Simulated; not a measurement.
# LaAl2Ge2: the cost of one run

Computed with an electronic-structure code (DFT HSE06, scalar-relativistic, plane waves, PAW (the target; the first runs use scalar-relativistic PBE), unless a step's input says otherwise).

## (1) The starting structure

It takes space group P-3m1 (No. 164, trigonal). Conventional cell: a = 4.311 Å, b = 4.311 Å, c = 7.036 Å, α = 90.00°, β = 90.00°, γ = 120.00°. Around La (site symmetry -3m) lie 6 Ge at 3.14 Å and 6 Al at 3.56 Å. Around Al (site symmetry 3m) lie 4 Ge at 2.57 to 2.58 Å. Around Ge (site symmetry 3m) lie 4 Al at 2.57 to 2.58 Å.

As a file:

```cif
data_structure
_symmetry_space_group_name_H-M 'P-3m1'
_symmetry_Int_Tables_number 164
_cell_length_a 4.3113
_cell_length_b 4.3113
_cell_length_c 7.0363
_cell_angle_alpha 90.000
_cell_angle_beta 90.000
_cell_angle_gamma 120.000
_cell_volume 113.26
loop_
_atom_site_label
_atom_site_type_symbol
_atom_site_symmetry_multiplicity
_atom_site_Wyckoff_symbol
_atom_site_fract_x
_atom_site_fract_y
_atom_site_fract_z
_atom_site_occupancy
La1 La 1 a 0.00000 0.00000 0.00000 1
Al1 Al 2 d 0.33333 0.66667 0.63870 1
Ge1 Ge 2 d 0.33333 0.66667 0.27192 1
```

## (2) Full relaxation (PBE, 6×6×4 mesh)

input.yaml

```yaml
crystal:
  lattice:
    - [4.3112753484, 0.0, 0.0]
    - [-2.1556376742, 3.7336739744, 0.0]
    - [0.0, 0.0, 7.0362991745]
  atoms:
    - { symbol: La, position: [0.0, 0.0, 0.0] }
    - { symbol: Al, position: [0.3333333333, 0.6666666667, 0.6387] }
    - { symbol: Al, position: [0.6666666667, 0.3333333333, 0.3613] }
    - { symbol: Ge, position: [0.3333333333, 0.6666666667, 0.27192] }
    - { symbol: Ge, position: [0.6666666667, 0.3333333333, 0.72808] }
basis:
  ecutwfc: 420
  ecutrho_ratio: 4
kpoints:
  mp_grid: { grid: [6, 6, 4] }
hamiltonian:
  xc: pbe
scf:
  occupations: { method: gaussian, width: 0.05 }
output:
  forces: true
  stress: true
  eigenvalues: true
relax:
  f_tol: 0.03
  max_steps: 60
  cell: { stress_tol: 0.3 }
```

On the command line:

```
dft run input.yaml --threads 4 --pin off --max-ram 8192MiB --backend cpu --events-out ev --progress --plain --runs-dir out
```

Q: Estimate wall time and peak memory on 4 threads of Arm Neoverse V1, shared host.

About 6.6 s, with a peak of 0.5 GiB.
